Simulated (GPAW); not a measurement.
Crystal: GeSe.

```
CELL_PARAMETERS angstrom
0.00000 2.80845 2.80845
2.80845 0.00000 2.80845
2.80845 2.80845 0.00000
ATOMIC_POSITIONS crystal
Se 0.50000 0.50000 0.50000
Ge 0.00000 0.00000 0.00000
```

Measurements of this composition are mostly on another form, of space group No. 62.

* Program: GPAW 26.7.0
* Task: single point
* Functional: PBE
* Potentials or basis: GPAW PAW data sets (gpaw-data 1.2.1)
* Cutoff: 600 eV
* Basis: pw
* k mesh: 8 × 8 × 8
* Occupations: fermi-dirac, width 0.05 eV
* Spin: no spin polarisation

On this cell: pressure 1.2 GPa; largest force zero by symmetry; band gap on the k mesh 0.14 eV, direct.

The same run follows on a disturbed copy (atoms moved at random, drawn with an rms of 0.05 Å):

```
Se Ge
1.0
     0.00000    2.80845    2.80845
     2.80845    0.00000    2.80845
     2.80845    2.80845    0.00000
Se Ge
1 1
Direct
  0.50977 0.48119 0.50416
  0.97946 0.01149 0.99643
```

Q: What does the disturbed cell give?

A: The energy moves by -3.8 meV/atom; pressure 1.5 GPa; largest force 0.086 eV/Å; band gap on the k mesh 0.18 eV, direct.

Forces on the atoms (eV/Å):
```
Se  -0.041  0.075  0.000
Ge   0.041 -0.075  0.000
```

Stress tensor (GPa, compression positive):
```
 1.51 -0.24  0.00
-0.24  1.72  0.00
 0.00  0.00  1.41
```

The energy falls, though the first cell shows no forces: that form is unstable against this distortion, unless noise or another electronic state is at work.

A k mesh can miss the band edges.

Time and hardware: of two timed runs behind this (PBE single point; inputs of 2 atoms), the shorter took 9.3 s of wall time and the longer 92 s, on one thread of Arm Neoverse V1 or Arm Neoverse V2. The hosts were shared with other jobs, which can slow a run.
